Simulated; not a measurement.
**Does relaxation matter for the field gradients of TlBr with a Br vacancy?**

Start: a supercell of TlBr (space group Cmcm) built from a Materials Project structure (computed, not necessarily an observed phase), with all atoms left at the host's positions.

Space group Amm2 (No. 38); a = 9.9435, b = 13.2585, c = 12.4445 Å.

```csv
site,Wyckoff,site symmetry,x,y,z
Tl1,4c,.m.,0.2500,0.5000,0.2223
Tl3,8f,1,0.2500,0.6667,0.7223
Tl7,2b,mm2,0.5000,0.5000,0.4444
Tl8,2a,mm2,0.0000,0.5000,0.4444
Tl9,4e,m..,0.5000,0.6667,0.9444
Tl10,4d,m..,0.0000,0.6667,0.9444
Br13,2a,mm2,0.0000,0.5000,0.6966
Br14,4e,m..,0.5000,0.6667,0.1966
Br15,4d,m..,0.0000,0.6667,0.1966
Br18,4c,.m.,0.2500,0.5000,0.9701
Br20,8f,1,0.2500,0.6667,0.4701
```

One atom of each set is listed; the run and its k-mesh use a cell of 23 atoms with edges of 9.09, 12.44, 9.94 Å.

The numbers come from a DFT calculation (PBE, plane waves and PAW, scalar-relativistic, 420 eV cutoff, Γ-centred 3×3×2 k-points, Fermi–Dirac smearing 0.01 eV, cell charge +1).

The largest force at the start is 0.22 eV/Å. Relaxing the ions at fixed cell moves them by 0.253 Å at most (atom 7, Tl) and 0.104 Å rms. End positions:

Tl1 (0.2479, 0.5000, 0.2114)
Tl3 (0.2420, 0.6705, 0.7220)
Tl7 (0.5000, 0.5000, 0.4241)
Tl8 (0.0000, 0.5000, 0.4488)
Tl9 (0.5000, 0.6704, 0.9511)
Tl10 (0.0000, 0.6679, 0.9493)
Br13 (0.0000, 0.5000, 0.7010)
Br14 (0.5000, 0.6655, 0.2026)
Br15 (0.0000, 0.6723, 0.2032)
Br18 (0.2495, 0.5000, 0.9608)
Br20 (0.2550, 0.6641, 0.4713)

```
site  moved (Å)                        first shell before                              first shell after  V_zz before (10²¹ V/m²)  η before
 Tl1      0.137  7 Br at 3.14–3.79 Å; also 2 Tl at 3.72 Å       5 Br at 3.12–3.36 Å; also 1 Tl at 3.65 Å                     3.31      0.80
 Tl3      0.095  6 Br at 3.14–3.79 Å; also 2 Tl at 3.72 Å  6 Br at 3.12–3.80 Å; also 2 Tl at 3.71–3.83 Å                     9.93      0.37
 Tl7      0.253  6 Br at 3.34–3.79 Å; also 2 Tl at 3.72 Å       6 Br at 3.32–3.52 Å; also 2 Tl at 3.65 Å                    17.16      0.25
 Tl8      0.054  7 Br at 3.14–3.79 Å; also 2 Tl at 3.72 Å       7 Br at 3.14–3.82 Å; also 2 Tl at 3.85 Å                     3.47      0.73
 Tl9      0.097  6 Br at 3.14–3.79 Å; also 2 Tl at 3.72 Å       6 Br at 3.13–3.78 Å; also 2 Tl at 3.83 Å                     3.45      0.18
Tl10      0.063  7 Br at 3.14–3.79 Å; also 2 Tl at 3.72 Å       7 Br at 3.16–3.81 Å; also 2 Tl at 3.71 Å                     3.15      0.70
Br13      0.055                       7 Tl at 3.14–3.79 Å                            7 Tl at 3.14–3.81 Å                     1.71      0.96
Br14      0.076                       7 Tl at 3.14–3.79 Å                            7 Tl at 3.13–3.78 Å                    -1.40      0.92
Br15      0.111                       7 Tl at 3.14–3.79 Å                            7 Tl at 3.16–3.82 Å                     3.11      0.81
Br18      0.116                       7 Tl at 3.14–3.79 Å                            7 Tl at 3.12–3.73 Å                     1.66      0.91
Br20      0.062                       7 Tl at 3.14–3.79 Å                            7 Tl at 3.12–3.90 Å                    -1.79      0.46
```

Question: What are V_zz and η after the relaxation?

Answer: 

| site | V_zz after | η after | change of V_zz |
| --- | --- | --- | --- |
| Tl1 | -3.73 | 0.99 | – |
| Tl3 | 6.51 | 0.72 | -3.42 |
| Tl7 | 12.50 | 0.12 | -4.66 |
| Tl8 | 3.83 | 0.38 | +0.36 |
| Tl9 | 2.38 | 0.30 | -1.07 |
| Tl10 | 2.41 | 0.12 | -0.74 |
| Br13 | -1.75 | 0.72 | – |
| Br14 | -1.85 | 0.57 | -0.45 |
| Br15 | -3.98 | 0.60 | – |
| Br18 | 1.86 | 0.52 | +0.20 |
| Br20 | -1.62 | 0.99 | +0.17 |

The largest change of V_zz along a kept axis is on Tl7, from 17.16 to 12.50. In per cent, |V_zz| changes by -34 to +10 on Tl, -9 to +32 on Br (all sites that start above 0.5, bar those whose gradient vanishes or changes sign or whose main axis turns by over 40°). Where |V_zz| stays above 0.1 and the axes keep their order, η moves most on Br18, from 0.91 to 0.52. On Tl9, Tl10, Br20 V_xx and V_yy change places (or their axes turn by over 50°), so the two values of η hide a larger change. On Tl1, Br15, Br13 the largest principal value lies along another axis in the second run, so the two V_zz can't be compared directly. The host's own positions weren't relaxed first, so part of the change far from the defect can be the host's relaxation.

The defect repeats with the cell of 23 atoms, so it feels its images: sites between two images don't show the values beside a lone defect, and zeros or small values of η there can come from the images' arrangement. Br and Tl carry a gradient in the pure host already, so the values there aren't the defect's effect alone. A uniform background compensates the cell's charge. Spin–orbit coupling is left out, which by the program's warning shifts gradients at and beside heavy atoms such as Tl by some per cent, and by up to a factor of two.
Before: The neighbours have not yet relaxed around the defect (largest force 0.22 eV/Å), so a real crystal will differ.

Time and hardware: of two timed runs behind this (inputs of 23 atoms), the shorter needed 2.7 min of wall time and the longer 6.4 min, on one thread of Arm Neoverse V1. Launch command: `dft run input.yaml --threads 1 --pin off --max-ram 3072MiB --backend cpu --events-out ev --progress --plain --runs-dir out`. The machines were shared, and the program was a development build.
